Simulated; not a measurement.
# P2O3 with hydrogen replacing O: what each run costs

P2O3 with hydrogen replacing O, cell charge +1. Cell: 40 atoms, space group Cm, a = 10.422 Å, b = 7.974 Å, c = 10.176 Å, α = 68.86°, β = 61.79°, γ = 65.61°.

All runs are DFT with the program on 1 thread of Arm Neoverse V2 (aarch64; 8 cores open to the job, memory cap 3.0 GiB, no GPU), a shared host.

(1) Rank the runs by wall time, shortest first.
A. single point, PBE, 420 eV, 3×3×3 k-points, smearing 0.01 eV
B. single point at relaxed positions, r2SCAN, 500 eV, 3×3×3 k-points, smearing 0.01 eV
C. relaxation of the ions, PBE, 420 eV, 3×3×3 k-points, smearing 0.01 eV

Results:

(1) A (3.5 min, 1.3 GiB), B (6.1 min, 2.5 GiB), C (15 min, 1.5 GiB).
